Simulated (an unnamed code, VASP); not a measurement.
Given: the input of a run of VASP 6.6.1 on HfO2.

INCAR

```
SYSTEM = HfO2
PREC = Accurate
ENCUT = 520
EDIFF = 1E-6
ISMEAR = -1
SIGMA = 0.05
LREAL = .FALSE.
LASPH = .TRUE.
NELM = 100
ALGO = Normal
ISIF = 2
LWAVE = .FALSE.
LCHARG = .FALSE.
LMAXMIX = 4
METAGGA = R2SCAN
LMIXTAU = .TRUE.
NBANDS = 56
```

KPOINTS

```
regular mesh
0
G
  4 5 4
  0 0 0
```

POSCAR

```
HfO2
1.0
    5.2194633600      0.0000000000      0.0000000000
    0.0000000000      5.0047636900      0.0000000000
    0.0000000000      0.0000000000      5.0326850500
Hf O
4 8
Direct
    0.9669940000      0.7325208200      0.7414403500
    0.5330060000      0.7325208200      0.2414403500
    0.4669940000      0.2674791800      0.7414403500
    0.0330060000      0.2674791800      0.2414403500
    0.6321274500      0.9286454000      0.8792672600
    0.8678725500      0.9286454000      0.3792672600
    0.2339485200      0.5398830500      0.4922923900
    0.2660514800      0.5398830500      0.9922923900
    0.7660514800      0.4601169500      0.9922923900
    0.7339485200      0.4601169500      0.4922923900
    0.1321274500      0.0713546000      0.8792672600
    0.3678725500      0.0713546000      0.3792672600
```

KPOINTS_OPT

```
path GXSYGZURTZ,YT,UX,SR
10
line-mode
reciprocal
 0.0000000000  0.0000000000  0.0000000000  G
 0.0000000000  0.5000000000  0.0000000000  X

 0.0000000000  0.5000000000  0.0000000000  X
 0.0000000000  0.5000000000  0.5000000000  S

 0.0000000000  0.5000000000  0.5000000000  S
 0.0000000000  0.0000000000  0.5000000000  Y

 0.0000000000  0.0000000000  0.5000000000  Y
 0.0000000000  0.0000000000  0.0000000000  G

 0.0000000000  0.0000000000  0.0000000000  G
 0.5000000000  0.0000000000  0.0000000000  Z

 0.5000000000  0.0000000000  0.0000000000  Z
 0.5000000000  0.5000000000  0.0000000000  U

 0.5000000000  0.5000000000  0.0000000000  U
 0.5000000000  0.5000000000  0.5000000000  R

 0.5000000000  0.5000000000  0.5000000000  R
 0.5000000000  0.0000000000  0.5000000000  T

 0.5000000000  0.0000000000  0.5000000000  T
 0.5000000000  0.0000000000  0.0000000000  Z

 0.0000000000  0.0000000000  0.5000000000  Y
 0.5000000000  0.0000000000  0.5000000000  T

 0.5000000000  0.5000000000  0.0000000000  U
 0.0000000000  0.5000000000  0.0000000000  X

 0.0000000000  0.5000000000  0.5000000000  S
 0.5000000000  0.5000000000  0.5000000000  R
```

Potentials or basis: VASP PAW PBE potentials, release 64 (Hf_pv, O).

Launch:

```console
$ cat potpaw_PBE.64/Hf_pv/POTCAR potpaw_PBE.64/O/POTCAR > POTCAR
$ mpirun -np 1 vasp_std > vasp.out
```

Q: Translate it to the unnamed code. Potentials there: unnamed-code PAW.

A: As run (the cutoff follows the program's own potentials):

File input.yaml:

```yaml
crystal:
  lattice:
    - [5.21946336, 0.0, 0.0]
    - [0.0, 5.00476369, 0.0]
    - [0.0, 0.0, 5.03268505]
  atoms:
    - { symbol: Hf, position: [0.966994, 0.73252082, 0.74144035] }
    - { symbol: Hf, position: [0.533006, 0.73252082, 0.24144035] }
    - { symbol: Hf, position: [0.466994, 0.26747918, 0.74144035] }
    - { symbol: Hf, position: [0.033006, 0.26747918, 0.24144035] }
    - { symbol: O, position: [0.63212745, 0.9286454, 0.87926726] }
    - { symbol: O, position: [0.86787255, 0.9286454, 0.37926726] }
    - { symbol: O, position: [0.23394852, 0.53988305, 0.49229239] }
    - { symbol: O, position: [0.26605148, 0.53988305, 0.99229239] }
    - { symbol: O, position: [0.76605148, 0.46011695, 0.99229239] }
    - { symbol: O, position: [0.73394852, 0.46011695, 0.49229239] }
    - { symbol: O, position: [0.13212745, 0.0713546, 0.87926726] }
    - { symbol: O, position: [0.36787255, 0.0713546, 0.37926726] }
hamiltonian:
  xc: r2scan
  pseudopotentials: { kind: paw }
kpoints:
  mp_grid: { grid: [4, 5, 4] }
  band_path:
    path:
      - [[0.0, 0.0, 0.0], [0.0, 0.5, 0.0], [0.0, 0.5, 0.5], [0.0, 0.0, 0.5], [0.0, 0.0, 0.0], [0.5, 0.0, 0.0], [0.5, 0.5, 0.0], [0.5, 0.5, 0.5], [0.5, 0.0, 0.5], [0.5, 0.0, 0.0]]
      - [[0.0, 0.0, 0.5], [0.5, 0.0, 0.5]]
      - [[0.5, 0.5, 0.0], [0.0, 0.5, 0.0]]
      - [[0.0, 0.5, 0.5], [0.5, 0.5, 0.5]]
    npoints: 10
scf:
  occupations: { method: fermi_dirac, width: 0.05 }
  n_extra_bands: 30
output:
  forces: true
  stress: true
  eigenvalues: true
  fatbands: true
```

Potentials or basis: unnamed-code PAW.

Launch:

```bash
$ dft run input.yaml --threads 4 --pin off --max-ram 11264MiB --backend cpu --events-out ev --progress --plain --runs-dir out
```

Both were run:

|  | VASP | unnamed code | unnamed code less VASP |
| --- | --- | --- | --- |
| gap on the k mesh at the Fermi level (eV) | 5.01 | 5.06 | +0.046 |
| least direct gap on the mesh (eV) | 5.25 | 5.28 | +0.036 |
| gap along the band path (eV) | 5.01 | 5.08 | +0.064 |
| pressure (GPa) | 0.3 | 4.0 | +3.69 |
| largest component of the traceless stress (GPa) | 0.05 | 0.07 | +0.018 |
| rms of the force components (eV/Å) | 0.006 | 0.030 | +0.0235 |

Atom by atom the forces differ by 0.031 eV/Å (rms over components). One of these differences is far larger than is usual between the two programs; its cause wasn't traced. The two sets of potentials don't hold the same shells in valence.

Caveats: spin-orbit coupling is left out, which moves the levels of the heavy elements; the PAW data sets were made with another functional, which shifts forces and pressure a little (VASP); the PAW data sets come from PBE, with cores solved anew for the run's functional, which leaves a small shift of forces and pressure (unnamed code). r2SCAN opens gaps a little over a GGA but as a rule still falls short of measured ones.

Cost of the runs:

- unnamed code: 104 s of wall time on 4 threads of an Arm Neoverse V2, started by `dft run input.yaml --threads 4 --pin off --max-ram 11264MiB --backend cpu --events-out ev --progress --plain --runs-dir out`.

Each time is that of a single run on a host shared with other jobs, which can slow it. A time includes anything else that the run computed. The unnamed code was a development build.
